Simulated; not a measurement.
CsCl: strain and displacement

```
Cs Cl
1.0
     4.12300    0.00000    0.00000
     0.00000    4.12300    0.00000
     0.00000    0.00000    4.12300
Cs Cl
1 1
Cartesian
  0.0000 0.0000 0.0000
  2.0615 2.0615 2.0615
```

Atoms are numbered in the order listed.

The cell is COD entry 9008789, as deposited and not checked against the literature; nothing was relaxed.

Spin–orbit coupling is left out, though it moves levels of the heavy atoms by tenths of an eV or more.

The calculation used an electronic-structure code, DFT, PBE, all-electron LAPW, scalar-relativistic.

Numerical set-up: a Γ-centred 6×6×6 k mesh, Fermi–Dirac smearing of 0.03 eV, basis error target 1 meV/atom, no spin polarisation.

The unchanged cell is at 1.00 GPa.

x, y and z are the Cartesian axes of the cell as listed; fractional coordinates follow a strain, and an engineering shear is twice the off-diagonal strain component.

Question: With this change (z strained by +1.5 % at fixed volume), what becomes of the energy and stress and gap?

Answer: Energy change +1 meV/atom; stress change (xx, yy, zz, yz, xz, xy) 0.21, 0.21, -0.42, 0.00, 0.00, 0.00 GPa, compression positive; gap on the k mesh 5.27 → 5.23 eV.

With xy engineering shear strain of +1 %: energy change under 1 meV/atom; stress change (xx, yy, zz, yz, xz, xy) 0.00, 0.00, 0.00, 0.00, 0.00, -0.08 GPa, compression positive; gap on the k mesh 5.27 → 5.27 eV.

With atom 1 (Cs) moved by (0.1200, 0.0000, 0.0000) Å: energy change +3 meV/atom; stress change (xx, yy, zz, yz, xz, xy) 0.05, 0.09, 0.09, 0.00, 0.00, 0.00 GPa, compression positive; change of the force on Cs1 (-0.102, 0.000, 0.000) eV/Å; gap on the k mesh 5.27 → 5.27 eV.

Question: What force constant does this one finite step give for Cs1 along its displacement (all its periodic images move with it)?

Answer: k = −ΔF·u/|u|² = 0.85 eV/Å², so the force pulls the atom back.

Time and hardware: 4 timed runs behind this (inputs of 2 atoms) took 7.1 to 11 s of wall time each, on one thread of Arm Neoverse V1 (where recorded). Launch command of the longest: `dft run input.yaml --threads 1 --pin off --max-ram 2048MiB --backend cpu --events-out ev --progress --plain --runs-dir out`. Some hosts were shared, and the program was a development build.
